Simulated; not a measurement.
## What is wrong with this input? (Sn)

Someone meant to compute Sn with r2SCAN, plane waves and PAW and wrote this input.

```yaml
crystal:
  lattice:
    - [-1.59075, 1.59075, 2.91565]
    - [1.59075, -1.59075, 2.91565]
    - [1.59075, 1.59075, -2.91565]
  atoms:
    - { symbol: Sn, position: [0.0, 0.0, 0.0] }
basis:
  ecutwfc: 500
kpoints:
  mp_grid: { grid: [18, 18, 18] }
hamiltonian:
  xc: r2scan
scf:
  occupations: { method: gaussian, width: 0.1 }
  max_iter: 12
  convergence: { dr2_threshold: "1e-19 eV" }
output:
  forces: true
  stress: true
  eigenvalues: true
```

Command:

```bash
dft run input.yaml --threads 1 --pin off --max-ram 2560MiB --backend cpu --events-out ev --progress --plain --runs-dir out
```

From the log (HF is the Harris–Foulkes energy, dr2 the density residual in eV):

```text
Pseudopotential: Sn, paw, valence charge 14, recommended cutoff 500 eV (meta_gga)
Crystal: 1 atom, lattice volume = 29.512 Å³
Basis set: ecut = 500 eV, 755 PW (Γ), exchange–correlation on 108×108×108 points (64 copies of the dense FFT grid, shifted against one another)
Bands: 11, of which v1, the nominal top of the filled ones, is band 7 counted from 1 (6 counted from 0)
Symmetry: 16 space group operations
Space group: I4/mmm (ITA 139), of the structure as read, at distance tolerance 3.1e-5 Å
k-points: 480 of 5832
PAW frozen core: Sn, regenerated for the run's functional (the file was generated under x = pbe(κ = 0.804, μ = 0.2195), c = pbe(β = 0.0667))
Initial density: superposition of atomic densities, corrected by the library's trained network
SCF iter   1: HF=-6038.358016 eV  Δρ=4.49e-3  dr2=2.59e-3  dr2_τ=2.05e-4
SCF iter   2: HF=-6038.362325 eV  Δρ=2.37e-3  dr2=7.62e-4  dr2_τ=2.17e-5
SCF iter   3: HF=-6038.362762 eV  Δρ=5.00e-4  dr2=5.78e-5  dr2_τ=2.14e-6
SCF iter   4: HF=-6038.362812 eV  Δρ=1.63e-4  dr2=8.66e-6  dr2_τ=3.76e-8
   ...
SCF iter  10: HF=-6038.362824 eV  Δρ=2.78e-8  dr2=1.52e-13  dr2_τ=2.73e-15
SCF iter  11: HF=-6038.362824 eV  Δρ=8.60e-9  dr2=1.99e-14  dr2_τ=1.18e-16
SCF iter  12: HF=-6038.362824 eV  Δρ=2.41e-9  dr2=1.05e-15  dr2_τ=1.75e-17
Error: did not converge after 12 iterations: dr2 = 1.05e-15 (threshold 1.00e-19), under the density mixer `msr1`, which `scf.mixing.algorithm: auto` chose by the deck's other keys (type `scf.mixing.algorithm: msr1` to keep it); raise `scf.max_iter`, which need not help a stalled SCF …
```

Problem. What is wrong, and how is it cured?

Solution. The fault is an SCF threshold too tight for the iterations allowed. The residual can't fall so far within the iterations allowed. The cure is the default threshold.

Mended input, as a difference:

```diff
 scf:
-  max_iter: 12
-  convergence: { dr2_threshold: "1e-19 eV" }
```

Result of the mended run: a pressure of -2.79 GPa, no gap.

Time of the mended run: 46 s on 1 thread of Intel(R) Xeon(R) Processor @ 2.50GHz (Skylake/Cascade Lake) (shared host), peak memory 0.55 GiB.

This form isn't the element's structure at ambient conditions.